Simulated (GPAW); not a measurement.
Wanted: an ASE script for a GPAW 26.7.0 run.

- Task: single point
- Functional: PBE
- Potentials or basis: GPAW PAW data sets (gpaw-data 1.2.1)
- Cutoff: 800 eV
- Basis: pw
- k mesh: 8 × 8 × 4
- Occupations: fermi-dirac, width 0.05 eV
- Spin: collinear spin, ferromagnetic start
- Starting moments: [3.5, 0.0, 0.0] μB
- Maxiter: 150

Crystal: TmI2.

```xyz
3
Lattice="4.0902 0.0000 0.0000 -2.0451 3.5422 0.0000 0.0000 0.0000 7.6093" Properties=species:S:1:pos:R:3 pbc="T T T"
Tm    0.0000    0.0000    0.0000
I     0.0000    2.3614    1.8966
I     2.0451    1.1807    5.7127
```

The cell comes from a database or a generator and needn't be the stable form of this composition.

The input as run:

run.py

```python
from ase import Atoms
from ase.dft.bandgap import bandgap
from ase.io import write
from ase.units import GPa
from gpaw import GPAW, PW

atoms = Atoms(['Tm', 'I', 'I'],
              cell=[[4.0901500558, 0.0, 0.0],
                    [-2.0450750279, 3.5421738536, 0.0],
                    [0.0, 0.0, 7.60926633]],
              scaled_positions=[[0.0, 0.0, 0.0],
                                [0.3333333333, 0.6666666667, 0.24924384],
                                [0.6666666667, 0.3333333333, 0.75075616]],
              pbc=True)
atoms.set_initial_magnetic_moments([3.5, 0.0, 0.0])

calc = GPAW(mode=PW(800),
            xc='PBE',
            kpts={'size': (8, 8, 4), 'gamma': True},
            occupations={'name': 'fermi-dirac', 'width': 0.05},
            nbands=35,
            convergence={'density': 1e-05, 'energy': 1e-05},
            maxiter=150,
            txt='gpaw.txt')
atoms.calc = calc
energy = atoms.get_potential_energy()
forces = atoms.get_forces()
stress = atoms.get_stress()
calc.write('gs.gpw')
write('result.traj', atoms)
print(f'Energy: {energy:.6f} eV')
print('Forces (eV/A):')
print(forces.round(4))
print('Stress (GPa):', (stress / GPa).round(3))
print('Moments:', calc.get_magnetic_moments().round(3))
print('Fermi level:', round(calc.get_fermi_level(), 4), 'eV')
print(f'Gap: {bandgap(calc)[0]:.4f} eV, direct: {bandgap(calc, direct=True)[0]:.4f} eV')
```

Potentials or basis: GPAW PAW data sets (gpaw-data 1.2.1), pw.

Launch:

```bash
$ OMP_NUM_THREADS=1 python run.py
```

Results of the run:

```yaml
Pressure: 4.4 GPa
Largest_force: 0.372 eV/Å
Band_gap_on_the_k_mesh: none (metal or under the smearing width)
Net_moment: 1.01 μB per cell
Site_moments: Tm +1.06; I +0.00 μB
```

Caveat: one-centre terms of the f shell are cut off; the magnetic or orbital state may not be the lowest; spin-orbit coupling is left out, which moves the levels of the heavy elements; this functional lacks dispersion, which binds the layers, so the pressure and a relaxed spacing across them are unreliable; without U or exact exchange the f levels are misplaced, which can close gaps and shift moments and volumes.

It took 9.2 min on 1 thread of Arm Neoverse V2, on a shared host, peak memory 0.52 GiB.
